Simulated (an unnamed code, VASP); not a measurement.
Two plane-wave programs on HfB2

```xyz
3
Lattice="3.1273 0.0000 0.0000 -1.5636 2.7083 0.0000 0.0000 0.0000 3.4470" Properties=species:S:1:pos:R:3 pbc="T T T"
Hf    0.0000    0.0000    0.0000
B     0.0000    1.8055    1.7235
B     1.5636    0.9028    1.7235
```

The cell comes from a database or a generator and needn't be the stable form of this composition.

Alike in both runs: functional PBEsol; k mesh 15 × 15 × 12; occupations gaussian, width 0.1 eV; no spin polarisation.

The unnamed code relaxed the structure, and its values are those at the end. VASP's run is a single point on that final structure, the one shown.

|  | VASP | unnamed code |
| --- | --- | --- |
| version | VASP 6.6.1 | unnamed code |
| potentials or method | VASP PAW PBE potentials, release 64 (Hf_pv, B) | scalar-relativistic, plane waves, PAW |
| plane-wave cutoff (eV) | 520 | 420 |
| valence electrons in the cell | 16 | 32 |

```tsv
	VASP	unnamed code	unnamed code less VASP
gap on the k mesh at the Fermi level (eV)	none	none	-
pressure (GPa)	0.0	0.0	+0.04
```

A gap of «none» marks a metal or a gap that the smearing closes. The functional is the same, so the differences come from potentials, cutoffs and numerics. The two sets of potentials don't hold the same shells in valence.

Caveats: the PAW data sets were made with another functional, which shifts forces and pressure a little (VASP). The runs have no spin-orbit coupling, so splittings on Hf are missing.

Cost of the runs:

|  | unnamed code | VASP |
| --- | --- | --- |
| wall time | 16 s | not given |
| run on | 2 threads | 1 core |
| processor | Intel Xeon Platinum 8488C (Sapphire Rapids) | Intel Xeon Platinum 8259CL (Skylake/Cascade Lake) |
| launch command | `dft run input.yaml --threads 2 --pin off --max-ram 5120MiB --backend cpu --events-out ev --progress --plain --runs-dir out` | `mpirun -np 1 vasp_std > vasp.out` |

Each time is that of a single run on a host shared with other jobs, which can slow it. The unnamed code's time covers its whole relaxation, of 8 steps. The unnamed code was a development build. These times show the scale of the cost.
